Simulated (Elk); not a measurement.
RbBr under changes of volume

One of the cells (40.248 Å³/atom); the others are scaled copies at fixed shape and fractional positions:

```
Rb Br
1.0
     0.00000    3.42700    3.42700
     3.42700    0.00000    3.42700
     3.42700    3.42700    0.00000
Rb Br
1 1
Direct
  0.00000 0.00000 0.00000
  0.50000 0.50000 0.50000
```

| Property | Result |
| --- | --- |
| Program | Elk 11.2.3 (patched build) |
| Functional | PBEsol |
| Potentials or basis | APW+lo converged |
| rgkmax | 10 |
| k mesh | 7 × 7 × 7 |
| Occupations | fermi-dirac, width 0.05 eV |
| Spin | no spin polarisation |

```tsv
volume (Å³/atom)	energy over the lowest point (meV/atom)	gap on the mesh (eV)
37.833	6.08	4.36
38.638	2.37	4.31
39.443	?	?
40.248	0.00	4.22
41.053	0.96	4.17
41.858	3.10	4.13
42.663	6.35	4.09
```

**Question.** What does the run at 39.443 Å³/atom give?

**Answer.** Energy over the lowest point 0.41 meV/atom; gap on the mesh 4.26 eV.

Worked out: A Birch-Murnaghan fit of order 3 (a polynomial in V^(-2/3)) to the other rows has its minimum at 40.08 Å³/atom with B0 = V·E''(V) = 13.9 GPa and B' = 5.1. It gives 0.41 meV/atom at 39.443 Å³/atom, against the run's 0.41. A straight line through the other rows of the gap, of slope -2.26 eV per unit of ln V (its deformation potential), gives 4.26 eV, against the run's 4.26.

Energies are extrapolated to zero smearing.

Caveats: an odd mesh through Γ misses points on the zone boundary, where band edges often lie (some runs). Spin-orbit coupling on Br, Rb is left out.

Run times: 7 timed runs behind this (PBEsol equation of state; inputs of 2 atoms) took 52 to 62 s of wall time each (median 57 s), on 2 threads of Arm Neoverse V1. Launch command: `OMP_NUM_THREADS=2 elk`. The hosts were shared with other jobs.
